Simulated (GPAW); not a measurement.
Runs of GPAW 26.7.0 on MoS2. The cell holds a slab with vacuum, 6 atoms: a = 3.185 Å, b = 3.185 Å, c = 21.671 Å, α = 90.00°, β = 90.00°, γ = 120.00°. 

```tsv
task	level	potentials or basis	spin	band path	band points	data set	eigensolver	spin axis theta (degrees)	gap on the mesh (eV)	largest force (eV/Å)
band structure	LDA	JTH PAW 2.0, LDA, pw	off	GMKGALHA,LM,KH	80	Mo jth, S jth	-	-	1.24	0.38
band structure	OLYP	PAW data sets generated in the run's folder for this functional, pw	SOC, no magnetisation	GMKGALHA,LM,KH	80	-	davidson	0	1.25	0.24
band structure	PBEint	PAW data sets generated in the run's folder for this functional, pw	SOC, no magnetisation	GMKGALHA,LM,KH	80	-	-	90	(a)	(b)
band structure	GLLB-SC	the program's PAW data sets (release 1.2.1) made for this functional, pw	off	GMKGALHA,LM,KH	61	-	-	-	1.77	-
```

Alike in all rows: cell as given; k mesh 6 × 6 × 1; cutoff (eV) 600; smearing fermi-dirac 0.05 eV; the mesh is coarse, so values aren't converged.

Question: Estimate the missing entries.

Answer: (a) 1.23; (b) 0.06.

Caveats: spin-orbit coupling was added after a scalar SCF, so levels and gaps hold it while energy, forces, pressure and moments don't (some runs); this program's spin-orbit splittings come out too wide for heavy elements (some runs); the program truncates these outside data sets (some runs); the GLLB-SC gap is the Kohn-Sham gap of the path plus the derivative discontinuity (some runs); a model potential gives levels but no total energy (some runs).

A k mesh can miss the band edges, and rows without SOC leave out spin-orbit coupling on Mo.

Runs at the PBE level aren't shown here.

Wall time of the runs with 6 atoms in the input: GLLB-SC band structure, 6.1 min; LDA band structure, 7.7 min; OLYP band structure, 8.2 min; PBEint band structure, 8.4 min. They ran on one thread of Arm Neoverse V2. The times give a sense of scale, and aren't a controlled comparison. The hosts were shared with other jobs, which can slow a run.
